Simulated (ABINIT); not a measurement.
# SiO2 (P3_221) in ABINIT: single point with PBE

Aim: the single point of SiO2 with PBE.

All numbers are computed with ABINIT 10.8.3 (patched build); they aren't measurements. Logs are shortened: lines on timing, memory, paths and dates and some standing lists are left out, and cuts for length are marked. The log counts tension as positive stress, the text compression.

## (1) The undisturbed crystal

It takes space group P3_221 (No. 154, trigonal). The conventional cell has a = 4.917 Å, b = 4.917 Å, c = 5.432 Å, α = 90.00°, β = 90.00°, γ = 120.00°. Around Si (site symmetry 2) lie 4 O at 1.61 to 1.62 Å. O (site symmetry 1) has 2 Si at 1.61 to 1.62 Å as nearest neighbours.

The cell comes from a database or a generator and needn't be the stable form of this composition.

## (2) Single point, PBE (atoms moved at random, drawn with an rms of 0.05 Å)

The input, run.abi:

```
# Pseudopotentials
pp_dirpath "./"
pseudos "Si.GGA_PBE-JTH.xml, O.GGA_PBE-JTH.xml"

# Structure
acell 9.2909477319 9.2909477319 10.2642841343
rprim
     1.0000000000     0.0000000000     0.0000000000
    -0.5000000000     0.8660254038     0.0000000000
     0.0000000000     0.0000000000     1.0000000000
ntypat 2
znucl 14 8
natom 9
typat 1 1 1 2 2 2 2 2 2
xred
     0.4627540000     0.0008120000     0.6583750000
     0.5402600000     0.5319190000     0.0086960000
    -0.0051430000     0.4616750000     0.3297460000
     0.7297350000     0.1458430000     0.4545920000
     0.8638790000     0.5840900000     0.1244800000
     0.4057170000     0.2579620000     0.7849780000
     0.2747730000     0.4172180000     0.2153150000
     0.5914970000     0.8676640000     0.8780690000
     0.1550020000     0.7424920000     0.5580960000
chkprim 0
chksymtnons 0
tolsym 1.0e-6

# Plane-wave basis
ecut 23.0
pawecutdg 45.0
pawxcdev 0
pawovlp 30

# k points
kptopt 1
ngkpt 6 6 5
nshiftk 1
shiftk 0.0 0.0 0.0

# Exchange and correlation
ixc 11

# Bands and occupations
nband 30
occopt 3
tsmear 0.05 eV

# SCF cycle
nstep 100
tolvrs 1.0e-9

# Output
iomode 3
prtwf 0
prtden 0
prteig 0
prtebands 0
```

Potentials or basis: JTH PAW PBE v2.0.

Launch:

```bash
abinit run.abi > log 2>&1
```

run.abo:

```text
.Version 10.8.3 of ABINIT
 Symmetries : space group P1 (#  1); Bravais aP (primitive triclinic)
================================================================================
 Values of the parameters that define the memory need of the present run
     intxc =       0    ionmov =       0      iscf =      17    lmnmax =       8
     lnmax =       4     mgfft =      48  mpssoang =       2    mqgrid =    3100
     natom =       9  nloc_mem =       2    nspden =       1   nspinor =       1
    nsppol =       1      nsym =       1    n1xccc =       1    ntypat =       2
    occopt =       3   xclevel =       2
       mpw =        4074          nfft =       97200          nkpt =          92
 PAW method is used; the additional fine FFT grid is defined by:
   mgfftf=        64    nfftf =    230400
================================================================================
================================================================================

--------------------------------------------------------------------------------
------------- Echo of variables that govern the present computation ------------
--------------------------------------------------------------------------------
 -outvars: echo values of preprocessed input variables --------
            acell      9.2909477319E+00  9.2909477319E+00  1.0264284134E+01 Bohr
              amu      2.80855000E+01  1.59994000E+01
          chkprim           0
      chksymtnons           0
             ecut      2.30000000E+01 Hartree
                       outvar_i_n : Printing only first  50 k-points.
              ixc          11
                       outvar_i_n : Printing only first  50 k-points.
         kptrlatt        6    0    0      0    6    0      0    0    5
          kptrlen      5.13214207E+01
            natom           9
            nband          30
            ngfft          45      45      48
          ngfftdg          60      60      64
             nkpt          92
            nstep         100
             nsym           1
           ntypat           2
                       prtocc : prtvol=0, do not print more k-points.
           occopt           3
        pawecutdg      4.50000000E+01 Hartree
          pawovlp      3.0000000000E+01
         pawxcdev           0
           prtden           0
        prtebands           0
           prteig           0
            prtwf           0
            rprim      1.0000000000E+00  0.0000000000E+00  0.0000000000E+00
                      -5.0000000000E-01  8.6602540380E-01  0.0000000000E+00
                       0.0000000000E+00  0.0000000000E+00  1.0000000000E+00
          spgroup           1
           tolsym      1.00000000E-06
           tolvrs      1.00000000E-09
           tsmear      1.83746611E-03 Hartree
            typat      1  1  1  2  2  2  2  2  2
           useylm           1
                       outvars : Printing only first  50 k-points.
           xangst      2.2731606676E+00  3.4573855336E-03  3.5760462716E+00
                       1.3486142639E+00  2.2648387385E+00  4.7233413143E-02
                      -1.1602117689E+00  1.9657493426E+00  1.7910566985E+00
                       3.2292615392E+00  6.2097965317E-01  2.4691733840E+00
                       2.8114549153E+00  2.4869757590E+00  6.7612871067E-01
                       1.3605885405E+00  1.0983671022E+00  4.2637063227E+00
                       3.2529913055E-01  1.7764574847E+00  1.1695103899E+00
                       7.7516908618E-01  3.6943952729E+00  4.7693417485E+00
                      -1.0631761258E+00  3.1614299256E+00  3.0313683235E+00
            xcart      4.2956511019E+00  6.5335117701E-03  6.7577480669E+00
                       2.5485116083E+00  4.2799249350E+00  8.9258214832E-02
                      -2.1924824912E+00  3.7147278897E+00  3.3846066361E+00
                       6.1024198981E+00  1.1734814742E+00  4.6660614532E+00
                       5.3128798053E+00  4.6997030663E+00  1.2776980890E+00
                       2.5711397115E+00  2.0756130089E+00  8.0572372312E+00
                       6.1472626573E-01  3.3570181203E+00  2.2100543384E+00
                       1.4648572742E+00  6.9813952666E+00  9.0127497055E+00
                      -2.0091117013E+00  5.9742367256E+00  5.7284559182E+00
             xred      4.6275400000E-01  8.1200000000E-04  6.5837500000E-01
                       5.4026000000E-01  5.3191900000E-01  8.6960000000E-03
                      -5.1430000000E-03  4.6167500000E-01  3.2974600000E-01
                       7.2973500000E-01  1.4584300000E-01  4.5459200000E-01
                       8.6387900000E-01  5.8409000000E-01  1.2448000000E-01
                       4.0571700000E-01  2.5796200000E-01  7.8497800000E-01
                       2.7477300000E-01  4.1721800000E-01  2.1531500000E-01
                       5.9149700000E-01  8.6766400000E-01  8.7806900000E-01
                       1.5500200000E-01  7.4249200000E-01  5.5809600000E-01
[... 182 lines left out ...]
    8      0.77516908617979     3.69439527289124     4.76934174849868
    9     -1.06317612578481     3.16142992559281     3.03136832352597

 cartesian forces (hartree/bohr) at end:
    1      0.04686813028936     0.02592658795019     0.05379355090815
    2     -0.02257102302362     0.01582637915840    -0.06376423691315
    3      0.03842913549403     0.02024727909864     0.05781221702600
    4      0.01592375163988     0.00808189103355    -0.02189345833799
    5     -0.02843723266209     0.01681612102014    -0.03110700429485
    6     -0.01398318752204     0.04762454102610     0.03295862533733
    7     -0.00787839015084    -0.00600037278678     0.01513749178192
    8      0.02468666890627    -0.03622517542031     0.02488686013725
    9     -0.05303785297096    -0.09229725107993    -0.06782404564465
 frms,max,avg= 3.8979926E-02 9.2297251E-02   5.882E-06 -1.292E-05  8.050E-06 h/b

 cartesian forces (eV/Angstrom) at end:
    1      2.41005615986299     1.33319875590979     2.76617560646590
    2     -1.16064866971717     0.81382513754119    -3.27888889534796
    3      1.97610559977105     1.04115695272840     2.97282372688322
    4      0.81883223185751     0.41558754634531    -1.12580689270990
    5     -1.46230129778156     0.86471971037400    -1.59958647492109
    6     -0.71904441278014     2.44895236383393     1.69480065717228
    7     -0.40512311021580    -0.30855157453403     0.77840112435991
    8      1.26943955512491    -1.86277341606825     1.27973380211960
    9     -2.72731605612179    -4.74611547613033    -3.48765265402196
 frms,max,avg= 2.0044284E+00 4.7461155E+00   3.025E-04 -6.643E-04  4.139E-04 e/A
 length scales=  9.290947731900  9.290947731900 10.264284134300 bohr
              =  4.916557804077  4.916557804077  5.431625246420 angstroms
 Fermi (or HOMO) energy (hartree) =   0.09293   Average Vxc (hartree)=  -0.33717
 Eigenvalues (hartree) for nkpt=  92  k points:
 kpt#   1, nband= 30, wtk=  0.00556, kpt=  0.0000  0.0000  0.0000 (reduced coord)
  -0.68153   -0.63561   -0.61363   -0.60748   -0.59701   -0.57131   -0.27886   -0.25309
  -0.17194   -0.16280   -0.15402   -0.13940   -0.08058   -0.06677   -0.06035   -0.05350
  -0.02203   -0.01539   -0.01289   -0.00508    0.00584    0.01138    0.02764    0.03920
   0.25211    0.36672    0.38049    0.38762    0.40044    0.43190
      occupation numbers for kpt#   1
   2.00000    2.00000    2.00000    2.00000    2.00000    2.00000    2.00000    2.00000
   2.00000    2.00000    2.00000    2.00000    2.00000    2.00000    2.00000    2.00000
   2.00000    2.00000    2.00000    2.00000    2.00000    2.00000    2.00000    2.00000
   0.00000    0.00000    0.00000    0.00000    0.00000    0.00000
 prteigrs : prtvol=0 or 1, do not print more k-points.

--- !EnergyTerms
iteration_state     : {dtset: 1, }
comment             : Components of total free energy in Hartree
kinetic             :  5.18665836548131E+01
hartree             :  3.91303614596725E+01
xc                  : -2.52923487085214E+01
Ewald energy        : -6.93942192314418E+01
psp_core            :  2.61156057965033E+00
local_psp           : -1.20088803847243E+02
PAW spherical_terms :  1.18712772377625E+01
internal            : -1.09295588855308E+02
'-kT*entropy'       : -1.22650081509848E-13
total_energy        : -1.09295588855308E+02
total_energy_eV     : -2.97408448332373E+03
...

--- !EnergyTermsDC
iteration_state     : {dtset: 1, }
comment             : '"Double-counting" decomposition of free energy'
band_energy         : -1.02187888343750E+01
Ewald energy        : -6.93942192314418E+01
psp_core            :  2.61156057965033E+00
xc_dc               : -3.57584920885351E+01
PAW spherical_terms :  3.46434814170160E+00
internal            : -1.09295591433000E+02
'-kT*entropy'       : -1.22650081509848E-13
total_energy_dc     : -1.09295591433000E+02
total_energy_dc_eV  : -2.97408455346630E+03
...

--- !EnergyTermsWithPAWCore
iteration_state     : {dtset: 1, }
comment             : 'Components of total free energy, including PAW core contributions'
Total energy        : -1.32211570274401E+03
Total energy DC     : -1.32211570532170E+03
Total energy (eV)   : -3.59766010492439E+04
Total energy DC (eV): -3.59766011193865E+04
...

 Cartesian components of stress tensor (hartree/bohr^3)
  sigma(1 1)= -3.29434491E-04  sigma(3 2)=  6.59291168E-05
  sigma(2 2)= -8.78961506E-05  sigma(3 1)= -4.14232312E-05
  sigma(3 3)= -1.24658055E-04  sigma(2 1)= -1.31964318E-04

-Cartesian components of stress tensor (GPa)         [Pressure=  5.3153E+00 GPa]
- sigma(1 1)= -9.69229736E+00  sigma(3 2)=  1.93970158E+00
- sigma(2 2)= -2.58599403E+00  sigma(3 1)= -1.21871354E+00
- sigma(3 3)= -3.66756661E+00  sigma(2 1)= -3.88252427E+00

== END DATASET(S) ==============================================================
================================================================================

 -outvars: echo values of variables after computation  --------
            acell      9.2909477319E+00  9.2909477319E+00  1.0264284134E+01 Bohr
           etotal     -1.0929559143E+02
            fcart      4.6868130289E-02  2.5926587950E-02  5.3793550908E-02
                      -2.2571023024E-02  1.5826379158E-02 -6.3764236913E-02
                       3.8429135494E-02  2.0247279099E-02  5.7812217026E-02
                       1.5923751640E-02  8.0818910335E-03 -2.1893458338E-02
                      -2.8437232662E-02  1.6816121020E-02 -3.1107004295E-02
                      -1.3983187522E-02  4.7624541026E-02  3.2958625337E-02
                      -7.8783901508E-03 -6.0003727868E-03  1.5137491782E-02
                       2.4686668906E-02 -3.6225175420E-02  2.4886860137E-02
                      -5.3037852971E-02 -9.2297251080E-02 -6.7824045645E-02
            rprim      1.0000000000E+00  0.0000000000E+00  0.0000000000E+00
                      -5.0000000000E-01  8.6602540380E-01  0.0000000000E+00
                       0.0000000000E+00  0.0000000000E+00  1.0000000000E+00
           strten     -3.2943449133E-04 -8.7896150559E-05 -1.2465805529E-04
                       6.5929116760E-05 -4.1423231229E-05 -1.3196431752E-04
           xangst      2.2731606676E+00  3.4573855336E-03  3.5760462716E+00
                       1.3486142639E+00  2.2648387385E+00  4.7233413143E-02
                      -1.1602117689E+00  1.9657493426E+00  1.7910566985E+00
                       3.2292615392E+00  6.2097965317E-01  2.4691733840E+00
                       2.8114549153E+00  2.4869757590E+00  6.7612871067E-01
                       1.3605885405E+00  1.0983671022E+00  4.2637063227E+00
                       3.2529913055E-01  1.7764574847E+00  1.1695103899E+00
                       7.7516908618E-01  3.6943952729E+00  4.7693417485E+00
                      -1.0631761258E+00  3.1614299256E+00  3.0313683235E+00
             xred      4.6275400000E-01  8.1200000000E-04  6.5837500000E-01
                       5.4026000000E-01  5.3191900000E-01  8.6960000000E-03
                      -5.1430000000E-03  4.6167500000E-01  3.2974600000E-01
                       7.2973500000E-01  1.4584300000E-01  4.5459200000E-01
                       8.6387900000E-01  5.8409000000E-01  1.2448000000E-01
                       4.0571700000E-01  2.5796200000E-01  7.8497800000E-01
                       2.7477300000E-01  4.1721800000E-01  2.1531500000E-01
                       5.9149700000E-01  8.6766400000E-01  8.7806900000E-01
                       1.5500200000E-01  7.4249200000E-01  5.5809600000E-01
 Calculation completed.
```

Run time: 11 min. Hardware: 1 thread of Arm Neoverse V2, shared host; peak memory 0.38 GiB.

Results:

- Free energy: -2974.0846 eV
- Pressure: 5.3 GPa
- Largest force: 6.491 eV/Å
- Band gap on the k mesh: 5.59 eV, indirect (least direct gap 5.79 eV)

Forces on the atoms (eV/Å):
```
Si   2.410  1.333  2.766
Si  -1.161  0.814 -3.279
Si   1.976  1.041  2.973
O    0.819  0.416 -1.126
O   -1.462  0.865 -1.600
O   -0.719  2.449  1.695
O   -0.405 -0.309  0.778
O    1.269 -1.863  1.280
O   -2.727 -4.746 -3.488
```

Caveat: an odd mesh through Γ misses points on the zone boundary, where band edges often lie; the atomic spheres overlap.
